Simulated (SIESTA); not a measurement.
# Cu3Pd under changes of volume

One of the cells (12.561 Å³/atom); the others are scaled copies at fixed shape and fractional positions:

```
Pd Cu
1.0
     3.69000    0.00000    0.00000
     0.00000    3.69000    0.00000
     0.00000    0.00000    3.69000
Pd Cu
1 3
Direct
  0.00000 0.00000 0.00000
  0.50000 0.50000 0.00000
  0.50000 0.00000 0.50000
  0.00000 0.50000 0.50000
```

* Program: SIESTA 5.4.2
* Functional: LDA
* Potentials or basis: PseudoDojo 0.4 standard (LDA files)
* Basis: DZP (energy shift 0.003 Ry; two zetas on semicore shells)
* Grid cutoff: 800 Ry
* Energy shift: 0.003 Ry
* k mesh: 7 × 7 × 7
* Occupations: fermi-dirac, width 0.05 eV
* Spin: no spin polarisation

| volume (Å³/atom) | energy over the lowest point (meV/atom) | pressure (GPa) |
| --- | --- | --- |
| 11.807 | 0.00 | 0.1 |
| 12.058 | 2.99 | -3.8 |
| 12.310 | 11.97 | -7.5 |
| 12.561 | 26.18 | -10.5 |
| 12.812 | ? | ? |
| 13.063 | 67.63 | -15.7 |
| 13.315 | 93.90 | -17.8 |

Task: What does the run at 12.812 Å³/atom give?

Result: Energy over the lowest point 44.83 meV/atom; pressure -13.2 GPa.

Worked out: A Birch-Murnaghan fit of order 3 (a polynomial in V^(-2/3)) to the other rows has its minimum at 11.82 Å³/atom with B0 = V·E''(V) = 204 GPa and B' = 5.3. It gives 44.92 meV/atom at 12.812 Å³/atom, against the run's 44.83, and -dE/dV = -13.3 GPa, against -13.2.

Energies are extrapolated to zero smearing.

Caveats: short orbitals over semicore shells can move pressures by several GPa; the basis of atomic orbitals isn't converged, which shifts pressures, moduli and gaps.

Time and hardware: 7 timed runs behind this (LDA single point; inputs of 4 atoms) needed 93 s to 1.9 min of wall time each (median 1.7 min), on one thread of Arm Neoverse V1. Launch command of the longest: `siesta Cu3Pd.fdf > Cu3Pd.out 2>&1`. The hosts were shared with other jobs, which can slow a run.
